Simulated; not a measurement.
# TiB2: a prediction, then the measurements

These are results of an electronic-structure code, DFT PBE, scalar-relativistic, plane waves, PAW, not measurements.

Plane waves to 420 eV, a k mesh through Γ of 15×15×14 on the computed 3-atom cell and Gaussian smearing (0.10 eV); no spin polarisation.

Relaxed structure, symmetry kept:

```
Ti B
1.0
     3.03210    0.00000    0.00000
    -1.51605    2.62588    0.00000
     0.00000    0.00000    3.22341
Ti B
1 2
Direct
  0.00000 0.00000 0.00000
  0.33333 0.66667 0.50000
  0.66667 0.33333 0.50000
```

| Property | Result |
| --- | --- |
| Space group | P6/mmm (No. 191) |
| Volume per atom | 8.55 Å³ |
| Formation energy from the elements' standard states (uncorrected) | -1.066 eV/atom |
| Kohn–Sham band gap | none (metal) |
| Density of states at the Fermi level | 0.37 states/eV per cell |
| Löwdin character within 0.5 eV of the Fermi level | Ti 3d 83 %, B 2p 16 % |
| Bulk modulus | 250 GPa |
| Its pressure derivative | 3.9 |
| Bader charges (e) | Ti (1 in the cell) 1.45, B (2 in the cell) -0.73 |

**Measured values to compare with.**

A printed reference work, monograph reports, for a bulk crystal of TiB2: lattice constant a 3.028 Å; lattice constant c 3.228 Å.

Against the measured lattice constant a of TiB2, 3.028 Å (a printed reference work, monograph), the calculated 3.032 Å is off by +0.1 %. Measured lattice constant c of TiB2: 3.228 Å (a printed reference work, monograph). This calculation gives 3.223 Å (-0.1 %). The calculation is for 0 K without zero-point motion.

Run times: 8 of the runs behind this (inputs of 2 to 12 atoms) took 0.82 to 31 s of wall time each (median 18 s), on 1 to 8 threads of Arm Neoverse V1 (where recorded). For example: PBE fixed-volume relaxation (4 runs), 15 to 21 s each on one thread; PBE cell relaxation, 20 s on one thread; PBE single point, 31 s on one thread. Each time covers all that its run computed. Some hosts were shared with other jobs. The program was a development build.
